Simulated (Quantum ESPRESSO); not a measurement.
# SiO2: dielectric tensor and Born charges under several settings

```xyz
6
Lattice="4.2332 0.0000 0.0000 0.0000 4.2332 0.0000 0.0000 0.0000 2.6935" Properties=species:S:1:pos:R:3 pbc="T T T"
Si    0.0000    0.0000    0.0000
Si    2.1166    2.1166    1.3467
O     3.4155    0.8177    1.3467
O     1.2989    1.2989    0.0000
O     0.8177    3.4155    1.3467
O     2.9343    2.9343    0.0000
```

The cell comes from a database or a generator and needn't be the stable form of this composition.

All runs used Quantum ESPRESSO 7.5; k mesh 4 × 4 × 8, shifted; given cell; no spin polarisation; cutoff 612 eV; occupations smeared at first, fixed for the response.

| level | potentials | pressure (GPa) | ε∞ (diagonal) | Born charge of atom 1 (e) |
| --- | --- | --- | --- | --- |
| LDA | GBRV 1.5 LDA | -13.5 | 3.44, 3.44, 3.62 | 3.93 |
| PBE | GBRV 1.5 PBE | 0.1 | 3.42, 3.42, 3.60 | 3.94 |
| PBEsol | GBRV 1.5 PBEsol | -6.4 | 3.45, 3.45, 3.63 | 3.93 |
| WC | GBRV 1.5 PBE | -4.8 | 3.45, 3.45, 3.63 | 3.93 |
| BLYP | GBRV 1.5 PBE | 7.1 | 3.33, 3.33, 3.52 | 3.94 |
| AM05 | GBRV 1.5 PBE | ? | ? | ? |

Task: What stands in the row left open?

Result: Pressure -4.7 GPa; ε∞ 3.47, 3.47, 3.64; Born charge of atom 1 3.93 e.

Caveats: the cell is more than 3 GPa from zero pressure, which shifts response properties (some runs); the potentials were made for another functional, which shifts forces and pressure (some runs).

For the row left open. Caveat: the potentials were made for another functional, which shifts forces and pressure; the cell is more than 3 GPa from zero pressure, which shifts response properties.

Cost: 6 timed runs behind this (inputs of 6 atoms) took 4 to 5 min of wall time each (median 4.6 min), on one thread of Intel Xeon at 2.5 GHz (Skylake/Cascade Lake). The hosts were shared with other jobs.
